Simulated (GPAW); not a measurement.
## TmBi in GPAW: convergence with density grid spacing (A)

Input of the first run (density grid spacing (A) 0.24); the others differ in this setting and in those tied to it:

Contents of run.py:

```python
from ase.dft.bandgap import bandgap
from ase.io import read, write
from ase.units import GPa
from gpaw import GPAW, PW

atoms = read('TmBi.xyz')
atoms.set_initial_magnetic_moments([0.0, 2.0])

calc = GPAW(mode=PW(800),
            h=0.24,
            xc='PBE',
            kpts={'size': (6, 6, 6), 'gamma': True},
            occupations={'name': 'fermi-dirac', 'width': 0.05},
            nbands=34,
            convergence={'density': 1e-05, 'energy': 1e-05},
            maxiter=100,
            txt='gpaw.txt')
atoms.calc = calc
energy = atoms.get_potential_energy()
forces = atoms.get_forces()
stress = atoms.get_stress()
calc.write('gs.gpw')
write('result.traj', atoms)
print(f'Energy: {energy:.6f} eV')
print('Forces (eV/A):')
print(forces.round(4))
print('Stress (GPa):', (stress / GPa).round(3))
print('Moments:', calc.get_magnetic_moments().round(3))
print('Fermi level:', round(calc.get_fermi_level(), 4), 'eV')
print(f'Gap: {bandgap(calc)[0]:.4f} eV, direct: {bandgap(calc, direct=True)[0]:.4f} eV')
```

The input TmBi.xyz:

```xyz
2
Lattice="0.0000000000 3.1200419757 3.1200419757 3.1200419757 0.0000000000 3.1200419757 3.1200419757 3.1200419757 0.0000000000" Properties=species:S:1:pos:R:3 pbc="T T T"
Bi     0.0000000000      0.0000000000      0.0000000000
Tm     3.1200419757      3.1200419757      3.1200419757
```

Potentials or basis: GPAW PAW data sets (gpaw-data 1.2.1), pw.

Launch:

```bash
$ OMP_NUM_THREADS=1 python run.py
```

The cell comes from a database or a generator and needn't be the stable form of this composition.

Hardware: 1 thread of Arm Neoverse V2, on a shared host.

```csv
density grid spacing (A),"energy less the tightest run, at zero smearing (meV/atom)",SCF cycles,CPU time (s),peak memory (GiB)
0.24,0.33,20,68,0.23
0.2,-0.14,21,94,0.24
0.17,-0.17,21,120,0.26
0.15,-0.10,21,150,0.28
0.13,-0.04,21,200,0.32
0.11,0.00,21,330,0.41
0.09,timed out after 420 s,-,-,-
```

Against the tightest run, the energy stays within 1 meV/atom from 0.24 on. The tightest run that finished is the yardstick and may itself not be fully converged.

Caveat, for the tightest run too: one-centre terms of the f shell are cut off; the magnetic or orbital state may not be the lowest; spin-orbit coupling is left out, which moves the levels of the heavy elements; without U or exact exchange the f levels are misplaced, which can close gaps and shift moments and volumes. The state reached can hang on the start; a lower one may exist.
